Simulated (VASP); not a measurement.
## InAg under changes of volume

One of the cells (20.005 Å³/atom); the others are scaled copies at fixed shape and fractional positions:

```
In Ag
1.0
     3.42026    0.00000    0.00000
     0.00000    3.42026    0.00000
     0.00000    0.00000    3.42026
In Ag
1 1
Cartesian
  1.7101 1.7101 1.7101
  0.0000 0.0000 0.0000
```

The cell comes from a database or a generator and needn't be the stable form of this composition.

| Quantity | Value |
| --- | --- |
| Program | VASP 6.6.1 |
| Functional | PBEsol |
| Potentials or basis | VASP PAW PBE potentials, release 64 (In_d, Ag) |
| Cutoff | 520 eV |
| k mesh | 8 × 8 × 8 |
| Occupations | fermi-dirac, width 0.05 eV |
| Spin | no spin polarisation |

```csv
volume (Å³/atom),energy over the lowest point (meV/atom),pressure (GPa)
19.205,8.58,3.4
19.605,2.09,1.6
20.005,0.00,0.0
20.406,?,?
20.806,6.75,-2.6
```

Task: What does the run at 20.406 Å³/atom give?

Result: Energy over the lowest point 1.73 meV/atom; pressure -1.4 GPa.

Worked out: A Birch-Murnaghan fit of order 2 (a polynomial in V^(-2/3)) to the other rows has its minimum at 20.03 Å³/atom with B0 = V·E''(V) = 76 GPa. It gives 1.62 meV/atom at 20.406 Å³/atom, against the run's 1.73, and -dE/dV = -1.4 GPa, against -1.4.

Energies are extrapolated to zero smearing.

Caveats: the PAW data sets were made with another functional, which shifts forces and pressure a little.

Run times: 5 timed runs behind this (PBEsol equation of state; inputs of 2 atoms) needed 14 to 26 s of wall time each (median 16 s), on one MPI rank of Intel Xeon Platinum 8488C (Sapphire Rapids). Launch command: `mpirun -np 1 vasp_std > vasp.out`. The hosts were shared with other jobs.
